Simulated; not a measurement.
A plane-wave DFT run (scalar-relativistic PAW potentials unless the input names others): input and command.

```yaml
crystal:
  lattice:
    - [3.7140438909, 0.0, 0.0]
    - [-1.8570219455, 3.2164563603, 0.0]
    - [0.0, 0.0, 6.4363192797]
  atoms:
    - { symbol: Pt, position: [0.0, 0.0, 0.0] }
    - { symbol: Se, position: [0.6666666667, 0.3333333333, 0.7938766921] }
    - { symbol: Se, position: [0.3333333333, 0.6666666667, 0.2061233079] }
basis:
  ecutwfc: 420
kpoints:
  mp_grid: { grid: [12, 12, 4] }
hamiltonian:
  xc: pbe
scf:
  occupations: { method: gaussian, width: 0.02 }
  max_iter: 100
output:
  forces: true
  eigenvalues: true
  stress: true
total_charge: 0.5
```

```bash
dft run input.yaml --threads 1 --pin off --max-ram 2560MiB --backend cpu --events-out ev --progress --plain --runs-dir out
```

Abridged log:
```
Basis set: ecut = 420 eV, 1485 PW (Γ), exchange–correlation on 50×50×90 points (8 copies of the dense FFT grid, shifted against one another)
Bands: 30, of which v1, the nominal top of the filled ones, is band 25 counted from 1 (24 counted from 0)
Symmetry: 12 space group operations
k-points: 69 of 576
SCF iter   1: F=—  HF=-23467.311143 eV  |F-HF|=—  |Δ(HF+E_count)|=         —  Δρ=4.63e-2  dr2=3.01e0  ethr=1.77e-3  ⟨swp⟩=6.4  Hψ=8540  notcnv=0
SCF iter   2: F=—  HF=-23466.743170 eV  |F-HF|=—  |Δ(HF+E_count)|=   5.68e-1  Δρ=3.50e-2  dr2=8.98e-1  ethr=1.77e-3  ⟨swp⟩=3.0  Hψ=4896  notcnv=0  defer=73
SCF iter   3: F=—  HF=-23466.604465 eV  |F-HF|=—  |Δ(HF+E_count)|=   1.39e-1  Δρ=5.53e-3  dr2=3.26e-2  ethr=1.77e-3  ⟨swp⟩=2.0  Hψ=4265  notcnv=0  defer=74
SCF iter   4: F=—  HF=-23466.602561 eV  |F-HF|=—  |Δ(HF+E_count)|=   1.90e-3  Δρ=1.27e-3  dr2=3.53e-3  ethr=6.58e-5  ⟨swp⟩=3.0  Hψ=4101  notcnv=0  defer=6
automatic band count: iteration 4 solves 29 bands in place of 30: the levels show a gap, and the empty bands left out lie too high to hold charge; the band table lists the bands solved (type scf.n_extra_bands for more)
SCF iter   5: F=—  HF=-23466.601977 eV  |F-HF|=—  |Δ(HF+E_count)|=   5.84e-4  Δρ=3.93e-4  dr2=9.05e-5  ethr=7.13e-6  ⟨swp⟩=6.1  Hψ=6084  notcnv=0  defer=71
automatic band count: iteration 5 solves 30 bands in place of 29: the levels no longer show a gap clear of their residuals, so the SCF keeps every band
SCF iter   6: F=—  HF=-23466.602056 eV  |F-HF|=—  |Δ(HF+E_count)|=   7.89e-5  Δρ=1.02e-4  dr2=8.75e-6  ethr=1.83e-7  ⟨swp⟩=2.0  Hψ=3567  notcnv=0  defer=71
SCF iter   7: F=—  HF=-23466.602058 eV  |F-HF|=—  |Δ(HF+E_count)|=   2.48e-6  Δρ=4.12e-5  dr2=2.02e-6  ethr=1.77e-8  ⟨swp⟩=2.0  Hψ=3388  notcnv=0  defer=71
SCF iter   8: F=—  HF=-23466.602058 eV  |F-HF|=—  |Δ(HF+E_count)|=   4.17e-7  Δρ=1.07e-5  dr2=1.00e-7  ethr=4.07e-9  ⟨swp⟩=2.0  Hψ=3422  notcnv=0  defer=71
SCF iter   9: F=-23466.602058 eV  HF=-23466.602058 eV  |F-HF|=4.18e-9  |Δ(HF+E_count)|=   6.93e-9  Δρ=2.98e-6  dr2=8.22e-9  ethr=2.02e-10  ⟨swp⟩=8.3  Hψ=8436  notcnv=0
SCF 1 converged in 9 iterations: F = -23466.602058 eV  dr2 = 8.22e-9
SCF converged after 9 iterations
Free energy (F): -23466.602058 eV
Harris-Foulkes:  -23466.602058 eV  (|F-HF|=4.18e-9)
Internal energy: -23466.601028 eV  (E = F + TS)
E sigma→0 (E₀):  -23466.601543 eV
Entropy (-TS):   -0.001029 eV (-0.343 meV/atom)
Fermi energy:    8.294105 eV
--- Forces (eV/Å), atoms counted from 1 ---
  atom   1  Pt     0.00000000     0.00000000     0.00000000
  atom   2  Se     0.00000000     0.00000000     0.06561997
  atom   3  Se     0.00000000     0.00000000    -0.06561997
--- Stress (GPa, compression-positive) ---
        0.422074       0.000000       0.000000
        0.000000       0.422074       0.000000
        0.000000       0.000000      -1.967256
  P = ⅓ Tr σ = -0.3744 GPa (-3.744 kbar)
```

Question: What is wrong with this input?

Answer: The fault is a net charge on a solid that should be neutral, 0.5 electrons a cell too few, offset by a uniform background, so that energy and pressure hang on that convention (total_charge: not typed → 0.5, the first being the value of the sound run). Setting it back cures it. The run converged all the same, with a total energy on another zero, pressure -0.37 GPa (with the neutralising background of the charged cell), largest force 0.066 eV/Å, no gap on the mesh, so convergence alone doesn't show that an input is right. A reference run on usual settings, whose relaxation ended at this geometry, converged, and the end of its own relaxation has pressure 1.07 GPa, largest force 0.008 eV/Å, gap on the mesh 0.90 eV (its cell was held, or driven to that pressure on purpose).

The run took 8.2 s on 1 thread of Intel(R) Xeon(R) Processor @ 2.70GHz, with other jobs on the host, peak memory 0.44 GiB.